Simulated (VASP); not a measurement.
A run of VASP 6.6.1 is set up as follows.

Contents of INCAR:

```
ALGO = Fast
EDIFF = 1E-6
EDIFFG = -0.02
ENCUT = 600
GGA = PE
IBRION = 2
ISIF = 3
ISMEAR = 0
IVDW = 12
LASPH = True
LCHARG = False
LREAL = False
LWAVE = False
NELM = 100
NSW = 70
PREC = Accurate
SIGMA = 0.02
```

File KPOINTS:

```
k-points
0
Gamma
  12 12 4
```

File POSCAR:

```
LiO
1.0
    3.1593752768      0.0000000000      0.0000000000
   -1.5796876384      2.7360992498      0.0000000000
    0.0000000000      0.0000000000      7.6888881914
Li O
4 4
Direct
    0.0000000000      0.0000000000      0.0000000000
    0.0000000000      0.0000000000      0.5000000000
    0.3333333333      0.6666666667      0.2500000000
    0.6666666667      0.3333333333      0.7500000000
    0.3333333333      0.6666666667      0.6496889737
    0.6666666667      0.3333333333      0.1496889737
    0.6666666667      0.3333333333      0.3503110263
    0.3333333333      0.6666666667      0.8503110263
```

Potentials or basis: VASP PAW PBE potentials, release 64 (Li_sv, O).

Run with:

```bash
$ cat potpaw_PBE.64/Li_sv/POTCAR potpaw_PBE.64/O/POTCAR > POTCAR
$ mpirun -np 1 vasp_std > vasp.out
```

(1) Estimate the band gap on the k mesh.

(2) Predict the relaxed volume.

(3) Estimate the space group after relaxing (to 0.05 Å).

## Answers

(1) 2.10 eV, indirect (least direct gap 2.11 eV).

(2) 7.83 Å³/atom.

(3) P6_3/mmc (No. 194).

Caveat: the cutoff is under 1.25 times the usual one of these potentials, so pressure, stress and relaxed cells hold a basis-set (Pulay) error.

Time and hardware: the PBE+D3(BJ) cell relaxation behind this (8 atoms in its input) took 6.4 min on one MPI rank of Intel Xeon 6975P-C (Granite Rapids). The host was shared with other jobs, which can slow a run.
